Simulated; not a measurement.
Superlattices of relaxed bulk Ta (Im-3m, 18.28 Å³/atom, gap on the mesh 0.00 eV) and W in the same structure; m/n counts planes of the exchanged element, first for Ta. Cell and atoms are relaxed, and the formation energy counts from both relaxed end members.

All numbers below come from DFT PBE, scalar-relativistic, plane waves, PAW.

Plane waves to 420 eV, a k mesh through Γ of 12×12×6 on the computed 6-atom cell and Gaussian smearing (0.10 eV); no spin polarisation.

Start (3/3 along [111]):

```xyz
6
Lattice="4.5979 0.0000 0.0000 -2.2989 3.9819 0.0000 0.0000 0.0000 5.6313" Properties=species:S:1:pos:R:3 pbc="T T T"
Ta    0.0000    0.0000    0.0000
Ta    2.2989    1.3273    1.8771
Ta    0.0000    2.6546    0.9385
W     2.2989    3.9819    2.8156
W     2.2989    1.3273    4.6927
W     0.0000    2.6546    3.7542
```

What does the relaxation give?

The free energy falls by 3 meV/atom.

```
formation energy (meV/atom) : -65.7
volume (Å³/atom)            : 17.02
gap on the mesh (eV)        : 0
```

Relaxed structure:
```
CELL_PARAMETERS angstrom
4.59511 0.00000 0.00000
-2.29756 3.97948 0.00000
0.00000 0.00000 5.58488
ATOMIC_POSITIONS crystal
Ta 0.00000 0.00000 0.99672
Ta 0.66667 0.33333 0.33661
Ta 0.33333 0.66667 0.16667
W 0.00000 0.00000 0.50200
W 0.66667 0.33333 0.83133
W 0.33333 0.66667 0.66667
```

Spin-orbit coupling is left out, which matters for the bands of heavy elements.

Small energy differences in metals hang on the k mesh (about 10 mJ/m² or 1 to 2 meV/atom on the mesh of the relaxation).

Time: 120 s on 2 threads of Arm Neoverse V1, with other jobs on the host, peak memory 0.65 GiB.